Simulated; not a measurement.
Computed with an electronic-structure code, DFT PBE, scalar-relativistic, plane waves, PAW. All cells share a 420 eV cutoff and Γ-centred k meshes spaced at most about 0.3 Å⁻¹ (about 0.25 or finer for metals, 2π included). No spin polarisation.

These are static total energies at zero pressure.

**Question.** Which of these relaxed structures of Li₃Pb is the lowest in energy?
A.

```
Li Pb
1.0
     4.62700    0.00000    0.00000
     0.00000    4.62700    0.00000
     0.00000    0.00000    3.67295
Li Pb
3 1
Direct
  0.00000 0.50000 0.50000
  0.50000 0.00000 0.50000
  0.50000 0.50000 0.00000
  0.00000 0.00000 0.00000
```

B.

```
Li Pb
1.0
     6.07184    0.00000    0.00000
    -3.03592    5.25837    0.00000
     0.00000    0.00000    4.89453
Li Pb
6 2
Direct
  0.82861 0.65723 0.25000
  0.17139 0.82861 0.75000
  0.34277 0.17139 0.25000
  0.17139 0.34277 0.75000
  0.82861 0.17139 0.25000
  0.65723 0.82861 0.75000
  0.33333 0.66667 0.25000
  0.66667 0.33333 0.75000
```

C.

```
Li Pb
1.0
     4.94145    0.00000    0.00000
    -2.47072    4.27942    0.00000
     0.00000    0.00000    5.54154
Li Pb
3 1
Direct
  0.00000 0.00000 0.50000
  0.33333 0.66667 0.00000
  0.66667 0.33333 0.00000
  0.00000 0.00000 0.00000
```

**Answer.** B. The next of these, A, lies 24 meV/atom higher. Forms: B Ni3Sn (D0_19) type, P6_3/mmc; A P4/mmm; C Li3N type, P6/mmm. Counting all near atoms (those within 1.25 times the shortest distance at each site; a plus sign parts nearer from farther groups; a slash parts the counts of unlike sites): B has Li 12, Pb 12; A has Li 8+4+2, Pb 8+4+2; C has Li 2/6, Pb 8. All come from invented guesses. The lowest form computed isn't among them: it has the BiF3 (D0_3) type, space group Fm-3m (No. 225), 18.8 Å³/atom, is reached from a cell as deposited in COD and lies 50 meV/atom below the best shown.

For metals, differences of a few meV/atom aren't resolved. Spin–orbit coupling, which can matter for Pb, is left out. Cells relaxed within their symmetry can be saddle points. Some candidate types were left out of the draw beforehand, so a known form may be missing.
